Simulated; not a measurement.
## ZrHg$_{3}$: all-electron results

```
CELL_PARAMETERS angstrom
4.36520 0.00000 0.00000
0.00000 4.36520 0.00000
0.00000 0.00000 4.36520
ATOMIC_POSITIONS crystal
Zr 0.00000 0.00000 0.00000
Hg 0.00000 0.50000 0.50000
Hg 0.50000 0.00000 0.50000
Hg 0.50000 0.50000 0.00000
```

Atom numbers follow the list: Zr1, Hg2, Hg3, Hg4.

The geometry is COD entry 1522700, unchecked; take it as a test cell.

No spin–orbit coupling, which matters for the heavy atoms here.

Methods: DFT, PBE, all-electron LAPW, scalar-relativistic; DFT, PBE, PAW with the program's default frozen-core files, scalar-relativistic.

For LAPW: a Γ-centred 8×8×8 k mesh, Fermi–Dirac smearing of 0.05 eV, basis error target 0.5 meV/atom, no spin polarisation. PAW takes a cutoff of 420 eV at this cell. The runs share mesh, smearing and spin set-up. Values come from LAPW unless marked.

```yaml
Pressure_at_this_cell: 5.41 GPa
Band_gap: "none: bands cross the Fermi level, a metal"
Density_of_states_at_the_Fermi_level_0.2_eV_bin: 3.44 states/eV per cell
Löwdin_charges_with_1.34_e_of_the_cell_spilling_out_of_the_atomic_basis_so_their_sizes_and_signs_hang_on_that_basis: Zr1 -0.69, Hg2 0.68 e
Bader_charges_from_the_PAW_run: Zr1 +1.44, Hg2 -0.48 e
Volume_per_atom: 20.79 Å³
```

Run times: of two timed runs behind this (inputs of 4 atoms), the shorter took 29 s of wall time and the longer 3.3 min, on one thread of Arm Neoverse V2. Launch command: `dft run input.yaml --threads 1 --pin off --max-ram 3072MiB --backend cpu --events-out ev --progress --plain --runs-dir out`. The hosts were shared with other jobs. The program was a development build.
